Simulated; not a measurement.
Calculated field gradients at the nuclei for NaCrH8N2F6

The cell is a computed structure from the Materials Project (it need not be an observed phase), atoms as given.

Space group Fm-3m (No. 225); a = 8.6362 Å.

| site | Wyckoff | site symmetry | x | y | z |
| --- | --- | --- | --- | --- | --- |
| Na | 4b | m-3m | 0.5000 | 0.5000 | 0.5000 |
| Cr | 4a | m-3m | 0.0000 | 0.0000 | 0.0000 |
| H | 32f | .3m | 0.3186 | 0.3186 | 0.1814 |
| N | 8c | -43m | 0.2500 | 0.2500 | 0.2500 |
| F | 24e | 4m.m | 0.5000 | 0.7745 | 0.5000 |

One atom of each set is listed; the run and its k-mesh use a cell of 18 atoms with edges of 6.11, 6.11, 6.11 Å.

Level of theory: DFT, PBE, plane waves and PAW, scalar-relativistic, collinear spin, 420 eV cutoff, Γ-centred 4×4×4 k-points, Fermi–Dirac smearing 0.02 eV. Start moments as typed (μB): 3 on each Cr, none on the rest.

Conventions: |V_zz| ≥ |V_yy| ≥ |V_xx|, η = (V_xx − V_yy)/V_zz, C_Q = eQV_zz/h.

Na-23: I = 3/2, Q = 104.0 mb; Cr-53: I = 3/2, Q = -150.0 mb; ²H: I = 1, Q = 2.858 mb; ¹⁴N: I = 1, Q = 20.44 mb. Quadrupole moments are those of Pyykkö's year-2017 table.

```
site  atoms                                         first shell  V_zz (10²¹ V/m²)     η  C_Q (MHz)
  Na      1                                       6 F at 2.37 Å              0.00     –          0
  Cr      1                                       6 F at 1.95 Å              0.00     –          0
   H      8                   1 N at 1.03 Å; also 3 F at 2.25 Å              3.16  0.00      0.218
   N      2                                       4 H at 1.03 Å              0.00     –          0
   F      6  1 Cr at 1.95 Å, 1 Na at 2.37 Å; also 4 H at 2.25 Å              8.43  0.00          –
```

An axis of threefold or higher order runs through H and F, so V_zz lies along it and η is zero. Na, Cr and N sit on a cubic site, where every gradient vanishes.

F has no stable isotope with a ground-state quadrupole moment in the table, so no C_Q is given.

The largest force is 0.3 eV/Å, so the atoms aren't at the calculated equilibrium and relaxing them would move these values. The lattice is static: at room temperature ammonium may turn and average the couplings of its hydrogen. All moments are parallel here, as the start or the cell imposes; many such compounds order antiparallel, where fields and spin densities carried over to other atoms largely cancel. The magnetic order is the one that the run reached from its start moments, not necessarily the measured one.

The run behind this (18 atoms in its input) took 23 s (wall time) on one thread of Arm Neoverse V2. Launch command: `dft run input.yaml --threads 1 --pin off --max-ram 2560MiB --backend cpu --events-out ev --progress --plain --runs-dir out`. The host was shared, and the program was a development build.
